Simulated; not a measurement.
# W: work and stress of cleavage

These are results of DFT PBE, scalar-relativistic, plane waves, PAW, not measurements. The runs took a 420 eV cutoff, a Γ-centred 22×22×7 mesh and Gaussian smearing (0.15 eV). Spin–orbit coupling is left out, which can shift energies with elements as heavy as these. No spin polarisation. Energies are free energies at this smearing, counted from the undisturbed cell; pressure is positive in compression.

Zero of the scan (relaxed at this level; with this scan's settings it stands at 0.1 GPa):

```
W
1.0
    -1.59178    1.59178   -1.59178
    -1.59178   -1.59178    1.59178
     0.00000    6.36712    6.36712
W
4
Direct
  0.00000 0.00000 0.87500
  0.50000 0.50000 0.12500
  0.00000 0.00000 0.37500
  0.50000 0.50000 0.62500
```

The cut lies on the cell's a–b face, a (0 1 1) plane (indices in the standard cell, whose axes needn't be the Cartesian ones shown) of area 7.17 Å², between layers 2.25 Å apart. Vector c is lengthened by d along the normal with the atoms' Cartesian places fixed: one unrelaxed cut a cell. The traction is positive where the two halves pull on each other.

| d (Å) | energy (J/m²) | traction (GPa) |
| --- | --- | --- |
| -0.30 | 1.17 | -88.4 |
| -0.15 | 0.25 | -36.3 |
| 0.00 | 0.00 | 0.0 |
| 0.25 | 0.47 | 32.9 |
| 0.50 | 1.47 | 44.2 |
| 0.75 | 2.58 | 43.7 |
| 1.00 | 3.61 | 37.5 |
| 1.50 | 5.09 | 22.2 |
| 2.00 | 5.91 | 11.4 |
| 3.00 | 6.50 | 2.3 |
| 4.50 | 6.61 | 0.1 |
| 6.00 | 6.62 | 0.0 |

What are the work of separation and the cleavage stress, and do they fit the universal binding curve?

The energy levels off near W ≈ 6.62 J/m² (the traction is down to 0.0 GPa), the energy of the two unrelaxed faces, 3.31 J/m² each on average. The largest sampled traction is 44.2 GPa at d = 0.50 Å, and a parabola through it and its two neighbours peaks at σ_max ≈ 45.4 GPa, d ≈ 0.61 Å. The curve E = W[1 − (1 + d/ℓ)exp(−d/ℓ)] peaks in traction at d = ℓ with σ_max = W/(eℓ); with 1 J/m² per Å = 10 GPa this W and σ_max give ℓ = 0.54 Å. A parabola through that curve at the same three d peaks at 0.57 Å, against 0.61 Å here, a fair fit. Real crystals break at far lower stress, because cracks concentrate it, and on the plane of lowest W, which needn't be this one.

The cut is rigid; relaxing the faces lowers these energies and usually the stresses.

In a metal these slopes depend on the k mesh and the smearing.

Cost: 12 runs of about 10 core-minutes in all, on AMD EPYC 7R32 (Zen 2) (shared hosts).